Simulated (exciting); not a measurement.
Something may be wrong with this exciting sodium calculation of NdAl.

input.xml

```xml
<input>
  <title>NdAl</title>
  <structure speciespath="./" tshift="false" cartesian="true">
    <crystal scale="1.88972612463">
      <basevect>3.826926168700 0.000000000000 0.000000000000</basevect>
      <basevect>0.000000000000 3.826926168700 0.000000000000</basevect>
      <basevect>0.000000000000 0.000000000000 3.826926168700</basevect>
    </crystal>
    <species speciesfile="Nd.xml" rmt="2.3">
      <atom coord="3.615921179003 3.615921179003 3.615921179003" bfcmt="0 0 -8"/>
    </species>
    <species speciesfile="Al.xml" rmt="2">
      <atom coord="0.000000000000 0.000000000000 0.000000000000" bfcmt="0 0 0"/>
    </species>
  </structure>
  <groundstate do="fromscratch" ngridk="5 5 0" rgkmax="7.3" gmaxvr="14" lmaxapw="10" lmaxmat="10" lmaxvr="8" xctype="GGA_PBE_SOL" stype="Fermi Dirac" swidth="0.00499791" nempty="26" ValenceRelativity="iora*" epsengy="1e-05" epspot="1e-05" maxscl="60" outputlevel="normal">
    <spin reducebf="0.5"/>
  </groundstate>
  <properties>
    <bandstructure>
      <plot1d>
        <path steps="60">
          <point coord="0 0 0" label="G"/>
          <point coord="0 0.5 0" label="X"/>
          <point coord="0.5 0.5 0" label="M"/>
          <point coord="0 0 0" label="G"/>
          <point coord="0.5 0.5 0.5" label="R"/>
          <point coord="0 0.5 0" label="X" breakafter="true"/>
          <point coord="0.5 0.5 0" label="M"/>
          <point coord="0.5 0.5 0.5" label="R"/>
        </path>
      </plot1d>
    </bandstructure>
    <TSvdW/>
  </properties>
</input>
```

Potentials or basis: all-electron LAPW+lo, shipped species files, valence relativity iora*.

The run is started by

```console
$ OMP_NUM_THREADS=1 exciting_smp
```

Output:

```text
Error(checkinput): components in <dir>/@ngridk < 1 :          5         5         0
specifiy either <dir>/@ngridk or <dir>/@autokpt or <dir>/@nktot
```

Problem. Diagnose the run.

Solution. The program refused the input. The input holds a flaw that was put in on purpose: zero in the k mesh (ngridk = [5, 5, 0]).

Timing: the exciting run behind this (2 atoms in its input) lasted 0.01 s of wall time on one thread of Arm Neoverse V1. The host was shared with other jobs.
